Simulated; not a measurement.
Crystal: Na2Te.

```
CELL_PARAMETERS angstrom
0.00000 3.65700 3.65700
3.65700 0.00000 3.65700
3.65700 3.65700 0.00000
ATOMIC_POSITIONS crystal
Te 0.00000 0.00000 0.00000
Na 0.75000 0.75000 0.75000
Na 0.25000 0.25000 0.25000
```

| Property | Result |
| --- | --- |
| Program | unnamed code |
| Task | single point |
| Functional | PBE |
| Potentials or basis | all-electron LAPW, scalar-relativistic |
| Cutoff | 145 eV (chosen from the basis error) |
| Basis error allowed | 0.001 eV/atom |
| k mesh | 6 × 6 × 6 |
| Occupations | fermi-dirac, width 0.05 eV |
| Spin | no spin polarisation |

On this cell: pressure 0.2 GPa; largest force zero by symmetry; band gap on the k mesh 2.05 eV, direct.

The same run follows on a disturbed copy (atoms moved at random, drawn with an rms of 0.05 Å):

```
Te Na
1.0
     0.00000    3.65700    3.65700
     3.65700    0.00000    3.65700
     3.65700    3.65700    0.00000
Te Na
1 2
Direct
  0.99207 0.00414 0.99864
  0.74401 0.74816 0.75165
  0.24793 0.23981 0.24762
```

Question: What changes?

Answer: The energy moves by +1.1 meV/atom; pressure 0.2 GPa; largest force 0.093 eV/Å; band gap on the k mesh 2.03 eV, direct.

Forces on the atoms (eV/Å):
```
Te  -0.073  0.034 -0.048
Na  -0.007 -0.021  0.010
Na   0.080 -0.014  0.038
```

Stress tensor (GPa, compression positive):
```
0.17 0.03 0.01
0.03 0.17 0.09
0.01 0.09 0.17
```

Caveats: spin-orbit coupling is left out, which moves the levels of the heavy elements.

Time and hardware: of two timed runs behind this (PBE single point; inputs of 3 atoms), the shorter needed 3.1 s of wall time and the longer 30 s, on 2 threads of Arm Neoverse V1. Launch command: `dft run input.yaml --threads 2 --pin off --max-ram 6144MiB --backend cpu --events-out ev --progress --plain --runs-dir out`. The hosts were shared with other jobs. The program was a development build.
